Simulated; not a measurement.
Crystal: WO3.

```xyz
8
Lattice="5.3031 0.0000 0.0000 0.0000 5.3031 0.0000 0.0000 0.0000 3.9348" Properties=species:S:1:pos:R:3 pbc="T T T"
W     0.0000    2.6515    0.2613
W     2.6515    0.0000    3.6735
O     0.0000    2.6515    1.9910
O     2.6515    0.0000    1.9438
O     1.3258    1.3258    0.0000
O     3.9773    1.3258    0.0000
O     3.9773    3.9773    0.0000
O     1.3258    3.9773    0.0000
```

| Item | Value |
| --- | --- |
| Program | unnamed code |
| Task | relaxation of cell and atoms |
| Functional | BLYP |
| Potentials or basis | built-in PAW |
| Cutoff | 420 eV (not typed: the program's choice for these potentials) |
| k mesh | 5 × 5 × 7 |
| Occupations | fermi-dirac, width 0.05 eV |
| Spin | no spin polarisation |

At the start: volume 13.83 Å³/atom.

Q: Where does the relaxation end?

A: It ends after 10 steps and the volume is 14.71 Å³/atom (+6.3 %); space group P4/nmm (No. 129, to 0.05 Å).

The path:
```csv
step,energy change (eV),largest force (eV/Å),volume (Å³)
1,0.0000,1.3779,110.66
2,-0.1874,0.1001,117.10
3,-0.1907,0.0661,116.72
4,-0.1909,0.0167,116.78
5,-0.1909,0.0198,116.87
6,-0.1906,0.0037,116.95
7,-0.2311,0.0026,116.95
8,-0.2299,0.0115,117.51
9,-0.2292,0.0002,117.66
10,-0.2330,0.0003,117.66
```

Final structure:
```cif
data_structure
_symmetry_space_group_name_H-M 'P 1'
_symmetry_Int_Tables_number 1
_cell_length_a 5.3768
_cell_length_b 5.3768
_cell_length_c 4.0699
_cell_angle_alpha 90.000
_cell_angle_beta 90.000
_cell_angle_gamma 90.000
_cell_volume 117.66
loop_
_atom_site_label
_atom_site_type_symbol
_atom_site_fract_x
_atom_site_fract_y
_atom_site_fract_z
_atom_site_occupancy
W1 W 0.00000 0.50000 0.06964 1
W2 W 0.50000 0.00000 0.93036 1
O1 O 0.00000 0.50000 0.50133 1
O2 O 0.50000 0.00000 0.49867 1
O3 O 0.25000 0.25000 0.00000 1
O4 O 0.75000 0.25000 0.00000 1
O5 O 0.75000 0.75000 0.00000 1
O6 O 0.25000 0.75000 0.00000 1
```

Caveat: the plane-wave basis is chosen anew once the cell has moved, so the energies of steps on either side of that aren't comparable; the pressure holds a Pulay correction of +0.7 GPa for the finite cutoff; the PAW data sets come from PBE, with cores solved anew for the run's functional, which leaves a small shift of forces and pressure.

Time and hardware: the BLYP cell relaxation behind this (8 atoms in its input) took 24 s (wall time) on 4 threads of Arm Neoverse V1, with a peak memory of 0.45 GiB. Command: `dft run input.yaml --threads 4 --pin off --max-ram 11264MiB --backend cpu --events-out ev --progress --plain --runs-dir out`. The host was shared with other jobs. The program was a development build.
